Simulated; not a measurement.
## What moves the field gradients of K2H4Pt?

Cell of run 1: a Materials Project structure (computed, not necessarily an observed phase), atoms as given.

Space group P4_2/mnm (No. 136); a = 5.5779, c = 8.1116 Å.

| site | Wyckoff | site symmetry | x | y | z |
| --- | --- | --- | --- | --- | --- |
| K | 4d | -4.. | 0.5000 | 0.0000 | 0.2500 |
| H5 | 4f | m.2m | 0.2092 | 0.2092 | 0.0000 |
| H7 | 4e | 2.mm | 0.0000 | 0.0000 | 0.2033 |
| Pt | 2a | m.mm | 0.0000 | 0.0000 | 0.0000 |

One atom of each set is listed.

All runs are DFT with the program (plane waves and PAW, scalar-relativistic unless spin–orbit coupling is named, Γ-centred meshes, Fermi–Dirac smearing where given) in this cell.

Run 1: PBE, gradients read without the response of the cores, atoms as given; 420 eV, 6×6×4 k-points, smearing 0.05 eV.
Run 2: r2SCAN, gradients read without the response of the cores, atoms as given; 500 eV, 6×6×4 k-points, smearing 0.05 eV.
Run 3: PBE with spin–orbit coupling, gradients read without the response of the cores, atoms as given; 420 eV, 6×6×4 k-points, smearing 0.05 eV.

Q: What does each run give, and what moves the gradients most?

A: 

```csv
run,K V_zz (η),H5 V_zz (η),Pt V_zz (η)
1,0.66 (0.00),1.21 (0.04),77.5 (0.01)
2,0.69 (0.00),1.20 (0.04),85.0 (0.00)
3,0.64 (0.00),1.21 (0.04),76.6 (0.00)
```

V_zz in 10²¹ V/m²; 3 of the 4 sets of like atoms are followed. Against run 1, the gradient tensors on these sites move by at most 7.53 in run 2 (Pt), 0.90 in run 3 (Pt). Taken one at a time, the functional (r2SCAN with its higher cutoff) moves the tensors on these sites by up to 7.53 (largest principal value of the change, on Pt), spin–orbit coupling by 0.90 (Pt).

Run times: 3 timed runs behind this (inputs of 14 atoms) took 21 s to 2.5 min of wall time each, on one thread of Intel Xeon Platinum 8488C (Sapphire Rapids). Launch command: `dft run input.yaml --threads 1 --pin off --max-ram 3072MiB --backend cpu --events-out ev --progress --plain --runs-dir out`. The hosts were shared, so the times are rough. The program was a development build.
